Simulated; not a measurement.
# Al₂Ru: a faulty run and its cure

The input below was meant for crystalline Al₂Ru, with PBE, plane waves and PAW.

```yaml
crystal:
  lattice:
    - [0.0, 3.9898374997, 4.3915250777]
    - [2.3524746913, 0.0, 4.3915250777]
    - [2.3524746913, 3.9898374997, 0.0]
  atoms:
    - { symbol: Al, position: [1.1762, 0.6309, 2.1958] }
    - { symbol: Al, position: [1.1762, 3.359, 2.1958] }
    - { symbol: Al, position: [2.3525, 1.364, 4.3915] }
    - { symbol: Al, position: [2.3525, 6.6156, 4.3915] }
    - { symbol: Ru, position: [3.5287, 5.9848, 6.5873] }
    - { symbol: Ru, position: [2.3525, 3.9898, 4.3915] }
basis:
  ecutwfc: 420
kpoints:
  mp_grid: { grid: [6, 6, 6] }
hamiltonian:
  xc: pbe
scf:
  occupations: { method: gaussian, width: 0.1 }
  max_iter: 76
output:
  forces: true
  stress: true
  eigenvalues: true
```

Command:

```bash
dft run input.yaml --threads 1 --pin off --max-ram 2560MiB --backend cpu --events-out ev --progress --plain --runs-dir out
```

The program printed (HF is the Harris–Foulkes energy, dr2 the density residual in eV):

```text
Pseudopotential: Al, paw, valence charge 3, recommended cutoff 420 eV (normal)
Pseudopotential: Ru, paw, valence charge 16, recommended cutoff 420 eV (normal)
Crystal: 6 atoms, lattice volume = 82.438 Å³
Basis set: ecut = 420 eV, 1625 PW (Γ), exchange–correlation on 80×72×64 points (8 copies of the dense FFT grid, shifted against one another)
Bands: 28, of which v1, the nominal top of the filled ones, is band 22 counted from 1 (21 counted from 0)
Symmetry: 1 space group operations
Space group: P1 (ITA 1), of the structure as read, at distance tolerance 4.4e-5 Å
k-points: 112 of 216 (time reversal used)
Initial density: superposition of atomic densities, corrected by the library's trained network
SCF iter   1: HF=-13825.700148 eV  Δρ=3.80e-2  dr2=1.91e0
SCF iter   2: HF=-13825.421451 eV  Δρ=2.06e-2  dr2=5.06e-1
SCF iter   3: HF=-13825.288411 eV  Δρ=4.86e-3  dr2=2.78e-2
SCF iter   4: HF=-13825.281030 eV  Δρ=1.24e-3  dr2=2.12e-3
   ...
SCF iter   7: HF=-13825.280813 eV  Δρ=3.94e-5  dr2=1.79e-6
SCF iter   8: HF=-13825.280814 eV  Δρ=1.31e-5  dr2=2.12e-7
SCF iter   9: F=-13825.280814 eV  HF=-13825.280814 eV  Δρ=4.29e-6  dr2=1.67e-8
SCF 1 converged in 9 iterations: F = -13825.280814 eV  dr2 = 1.67e-8
SCF converged after 9 iterations
Free energy (F): -13825.280814 eV
E sigma→0 (E₀):  -13825.274502 eV
Entropy (-TS):   -0.012625 eV (-2.104 meV/atom)
Fermi energy:    13.576837 eV
--- Forces (eV/Å), atoms counted from 1 ---
  atom   1  Al    18.68072091   -47.31375734    39.71550113
  atom   2  Al   -19.64157685   -30.57954426   -37.20989278
  atom   3  Al   -15.18330614    29.34275157   -30.00535070
  atom   4  Al    24.01530694    19.06449890    44.14028543
  atom   5  Ru     6.10156027    44.31048902     7.28060897
  atom   6  Ru   -13.97278959   -14.82432044   -23.92121913
--- Stress (GPa, compression-positive) ---
      106.149907      16.648773     186.771292
       16.648710     355.224406      21.455414
      186.771262      21.455587     353.532171
  P = ⅓ Tr σ = 271.6355 GPa (2716.355 kbar)
```

Question: What is the cause?
A. Cartesian positions typed as fractional ones
B. Lattice vectors in bohr read as angstrom
C. No spin polarisation on a magnet
D. A charge on a gapped cell under fixed occupations
E. A Hubbard U on a shell that the atom lacks

Answer: A. The positions, taken modulo the cell, no longer form the crystal. The cure is fractional positions.

Fix (which also takes the mesh and smearing and iteration limit of the reference run):

```diff
 crystal:
   atoms:
-    - { symbol: Al, position: [1.1762, 0.6309, 2.1958] }
-    - { symbol: Al, position: [1.1762, 3.359, 2.1958] }
-    - { symbol: Al, position: [2.3525, 1.364, 4.3915] }
-    - { symbol: Al, position: [2.3525, 6.6156, 4.3915] }
-    - { symbol: Ru, position: [3.5287, 5.9848, 6.5873] }
-    - { symbol: Ru, position: [2.3525, 3.9898, 4.3915] }
+    - { symbol: Al, position: [0.07906103, 0.42093897, 0.07906103] }
+    - { symbol: Al, position: [0.42093897, 0.07906103, 0.42093897] }
+    - { symbol: Al, position: [0.17093897, 0.82906103, 0.17093897] }
+    - { symbol: Al, position: [0.82906103, 0.17093897, 0.82906103] }
+    - { symbol: Ru, position: [0.75, 0.75, 0.75] }
+    - { symbol: Ru, position: [0.5, 0.5, 0.5] }
 kpoints:
-  mp_grid: { grid: [6, 6, 6] }
+  mp_grid: { grid: [10, 10, 10] }
 scf:
-  occupations: { method: gaussian, width: 0.1 }
-  max_iter: 76
+  occupations: { method: gaussian, width: 0.01 }
```

With the mended input the run converges and gives a pressure of 3.87 GPa, a largest force of 0.028 eV/Å, a gap on the mesh of 0.09 eV. The faulty run's energy lay 14.38 eV per atom higher.

The mended run took 27 s on 1 thread of Intel(R) Xeon(R) Platinum 8259CL CPU @ 2.50GHz (Skylake/Cascade Lake) (shared host), peak memory 0.61 GiB.